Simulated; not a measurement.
**AgPd under changes of volume**

One of the cells (16.002 Å³/atom); the others are scaled copies at fixed shape and fractional positions:

```xyz
2
Lattice="1.4119 0.8152 4.6344 -1.4119 0.8152 4.6344 0.0000 -1.6304 4.6344" Properties=species:S:1:pos:R:3 pbc="T T T"
Ag    0.0000    0.0000    0.0000
Pd    0.0000    0.0000    6.9515
```

The cell comes from a database or a generator and needn't be the stable form of this composition.

- Program: an electronic-structure code
- Functional: PBE
- Potentials or basis: all-electron LAPW, scalar-relativistic
- Cutoff: 272 eV (chosen from the basis error)
- Basis error allowed: 0.0005 eV/atom
- k mesh: 11 × 11 × 11
- Occupations: fermi-dirac, width 0.05 eV
- Spin: no spin polarisation

| volume (Å³/atom) | energy over the lowest point (meV/atom) | pressure (GPa) |
| --- | --- | --- |
| 15.042 | 53.84 | 14.1 |
| 15.362 | 29.91 | 10.0 |
| 15.682 | 13.55 | 6.5 |
| 16.002 | 3.85 | 3.4 |
| 16.322 | 0.00 | 0.6 |
| 16.642 | ? | ? |
| 16.963 | 7.09 | -3.9 |

Question: What does the run at 16.642 Å³/atom give?

Answer: Energy over the lowest point 1.29 meV/atom; pressure -1.8 GPa.

Worked out: A Birch-Murnaghan fit of order 3 (a polynomial in V^(-2/3)) to the other rows has its minimum at 16.40 Å³/atom with B0 = V·E''(V) = 128 GPa and B' = 5.7 at fixed shape and positions, which overstates the stiffness. It gives 1.28 meV/atom at 16.642 Å³/atom, against the run's 1.29, and -dE/dV = -1.8 GPa, against -1.8.

Energies are extrapolated to zero smearing.

The runs don't all hold the same shells in valence.

Cost: 7 timed runs behind this (PBE single point; inputs of 2 atoms) took 84 s to 1.7 min of wall time each (median 96 s), on one thread of Arm Neoverse N1. Launch command: `dft run input.yaml --threads 1 --pin off --max-ram 3072MiB --backend cpu --events-out ev --progress --plain --runs-dir out`. The hosts were shared, and the program was a development build.
